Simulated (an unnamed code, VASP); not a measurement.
# One calculation of ZrB, two programs

File INCAR:

```
PREC = Accurate ; ENCUT = 520
EDIFF = 1E-6 ; ISMEAR = 0
SIGMA = 0.1 ; LREAL = F
LASPH = T ; NELM = 100
ALGO = Normal ; ISIF = 2
LWAVE = F ; LCHARG = T
GGA = PS ; LELF = T
LVHAR = T ; NBANDS = 14
```

File KPOINTS:

```
Automatic mesh
0
Gamma
  14 14 14
```

POSCAR

```
ZrB
1.0
    0.0000000000      2.4065442824      2.4065442824
    2.4065442824      0.0000000000      2.4065442824
    2.4065442824      2.4065442824      0.0000000000
Zr B
1 1
Direct
    0.0000000000      0.0000000000      0.0000000000
    0.5000000000      0.5000000000      0.5000000000
```

Input for the unnamed code:

```yaml
crystal:
  lattice:
    - [0.0, 2.4065442824, 2.4065442824]
    - [2.4065442824, 0.0, 2.4065442824]
    - [2.4065442824, 2.4065442824, 0.0]
  atoms:
    - { symbol: Zr, position: [0.0, 0.0, 0.0] }
    - { symbol: B, position: [0.5, 0.5, 0.5] }
basis:
  ecutwfc: 420
kpoints:
  mp_grid: { grid: [14, 14, 14] }
hamiltonian:
  xc: pbesol
scf:
  occupations: { method: gaussian, width: 0.1 }
output:
  forces: true
  stress: true
  eigenvalues: true
```

Alike in both runs: task single point; functional PBEsol; k mesh 14 × 14 × 14; occupations gaussian, width 0.1 eV; no spin polarisation.

|  | VASP | unnamed code |
| --- | --- | --- |
| version | VASP 6.6.1 | unnamed code |
| potentials or method | VASP PAW PBE potentials, release 64 (Zr_sv, B) | scalar-relativistic, plane waves, PAW |
| plane-wave cutoff (eV) | 520 | 420 |
| valence electrons in the cell | 15 | 15 |

VASP gave:

```
gap on the k mesh at the Fermi level (eV) : none
pressure (GPa)                            : 5.7
```

**Question.** Which values does the unnamed code return?

**Answer.** gap on the k mesh at the Fermi level (eV): none; pressure (GPa): 5.5.

A gap of «none» marks a metal or a gap that the smearing closes.

Caveats: the PAW data sets were made with another functional, which shifts forces and pressure a little (VASP).

Run times:

|  | unnamed code | VASP |
| --- | --- | --- |
| wall time | 2.1 s | not given |
| run on | 1 thread | 1 core |
| processor | Arm Neoverse V1 | Intel Xeon Platinum 8488C (Sapphire Rapids) |
| launch command | `dft run input.yaml --threads 1 --pin off --max-ram 2560MiB --backend cpu --events-out ev --progress --plain --runs-dir out` | `mpirun -np 1 vasp_std > vasp.out` |

Each run was timed once on a shared host, so it is rough. A run may also have computed things that aren't shown. The unnamed code was a development build.
